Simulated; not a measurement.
Theory: DFT PBE, scalar-relativistic, plane waves, PAW, and for the lanthanide a 4f-in-core norm-conserving potential. All cells share a 770 eV cutoff and Γ-centred k meshes spaced at most about 0.3 Å⁻¹ (about 0.25 or finer for metals, 2π included). No spin polarisation.

All energies are static (0 K, no zero-point motion).

Question: Which of these relaxed structures of ErB2C2 is the lowest in energy?
1.

```xyz
10
Lattice="6.0794 0.0000 0.0000 0.0000 3.3543 0.0000 0.0000 0.0000 5.7856" Properties=species:S:1:pos:R:3 pbc="T T T"
Er    1.5198    0.0000    5.2929
Er    4.5595    0.0000    0.4927
B     1.5198    1.6771    1.6925
B     4.5595    1.6771    4.0931
B     0.0000    1.6771    2.8928
B     3.0397    1.6771    2.8928
C     2.9710    1.6771    1.4013
C     6.0107    1.6771    4.3843
C     0.0687    1.6771    1.4013
C     3.1083    1.6771    4.3843
```

2.

```xyz
10
Lattice="0.0000 3.7790 3.8538 2.9796 0.0000 3.8538 2.9796 3.7790 0.0000" Properties=species:S:1:pos:R:3 pbc="T T T"
Er    0.0000    0.0000    0.0000
Er    1.4898    1.8895    1.9269
B     2.9796    4.8478    3.8538
B     2.9796    2.7102    3.8538
B     4.4695    6.7373    5.7807
B     4.4695    4.5997    5.7807
C     4.4695    5.6685    4.4142
C     2.9796    3.7790    5.2203
C     2.9796    3.7790    2.4873
C     4.4695    5.6685    7.1472
```

3.

```xyz
5
Lattice="2.9519 0.0000 0.0000 -1.4760 2.5565 0.0000 0.0000 0.0000 5.7118" Properties=species:S:1:pos:R:3 pbc="T T T"
Er    0.0000    0.0000    0.0000
B     0.0000    1.7043    3.5954
B     1.4760    0.8522    2.1164
C     0.0000    1.7043    1.8266
C     1.4760    0.8522    3.8852
```

Answer: 3. The next of these, cell 2, lies 122 meV/atom higher. Forms: cell 3 P-3m1; cell 2 Fddd; cell 1 Pmma. Counting C atoms around B and Er (those within 1.25 times the shortest such distance or 1.15 times the sum of covalent radii, 1.27 where that leaves under three; a plus sign parts nearer from farther groups): cell 3 has Er 6, B 4; cell 2 has Er 6, B 4; cell 1 has Er 4+4, B 2. Cell 1 holds B–B chains (shortest 1.94 Å) (bonds between like non-metal atoms; other contacts aren't counted). All come from invented guesses. The lowest form computed isn't among them: it has space group P4/mbm (No. 127), 10.0 Å³/atom, is reached from a cell as deposited in COD and lies 0.44 eV/atom below the best shown.

The k mesh leaves some 4 meV/atom of noise in the energy of each metallic cell. In P-3m1 an odd number of valence electrons (the lanthanide is held trivalent, its 4f shell in the core) allows no gap without spin; another valence of the lanthanide, a larger cell or a magnetic state could open one. Cells relaxed within their symmetry can be saddle points. Some candidate types were left out of the draw beforehand, so a known form may be missing.

The lanthanide is trivalent by construction, without f bands, f moments or other valences.
